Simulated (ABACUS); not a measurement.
The system is Cu2WS4.

```
W Cu S
1.0
     5.41401    0.00000    0.00000
     0.00000    5.41401    0.00000
     0.00000    0.00000    5.48393
W Cu S
1 2 4
Direct
  0.00000 0.00000 0.00000
  0.50000 0.00000 0.00000
  0.00000 0.50000 0.00000
  0.76185 0.23815 0.23519
  0.23815 0.23815 0.76481
  0.76185 0.76185 0.76481
  0.23815 0.76185 0.23519
```

The cell comes from a database or a generator and needn't be the stable form of this composition.

| Item | Value |
| --- | --- |
| Program | ABACUS 3.10.1 |
| Task | single point |
| Functional | PBE |
| Potentials or basis | PseudoDojo NC SR 0.4.1 PBE standard |
| Cutoff | 1252 eV |
| Density cutoff | 5007 eV |
| Basis | plane waves |
| k mesh | 5 × 5 × 5 |
| Occupations | fermi-dirac, width 0.05 eV |
| Spin | no spin polarisation |

On this cell: largest force 0.298 eV/Å; band gap on the k mesh 1.59 eV, indirect (least direct gap 1.79 eV).

The same run follows on a disturbed copy (atoms moved at random, drawn with an rms of 0.05 Å):

```
W Cu S
1.0
     5.41401    0.00000    0.00000
     0.00000    5.41401    0.00000
     0.00000    0.00000    5.48393
W Cu S
1 2 4
Direct
  0.00712 0.99987 0.00444
  0.49471 0.00093 0.01230
  0.00490 0.50282 0.99847
  0.75977 0.23494 0.23738
  0.23853 0.24083 0.75911
  0.75219 0.75261 0.76524
  0.23434 0.75467 0.24156
```

Q: What does the disturbed cell give?

A: The energy moves by +14.1 meV/atom; largest force 1.855 eV/Å; band gap on the k mesh 1.48 eV, indirect (least direct gap 1.69 eV).

Forces on the atoms (eV/Å):
```
W   -1.550 -0.400 -0.938
Cu   0.371 -0.138 -0.310
Cu  -0.260 -0.190 -0.064
S    0.312  0.113  0.073
S    0.045 -0.261  0.328
S    0.751  0.768  0.689
S    0.331  0.108  0.222
```

Caveats: spin-orbit coupling is left out, which moves the levels of the heavy elements; an odd mesh through Γ misses points on the zone boundary, where band edges often lie.

Timing: of two timed runs behind this (PBE single point; inputs of 7 atoms), the shorter needed 61 s of wall time and the longer 3 min, on 4 MPI ranks of Intel Xeon 6975P-C (Granite Rapids). Launch command: `OMP_NUM_THREADS=1 mpirun -np 4 abacus > log`. The hosts were shared with other jobs.
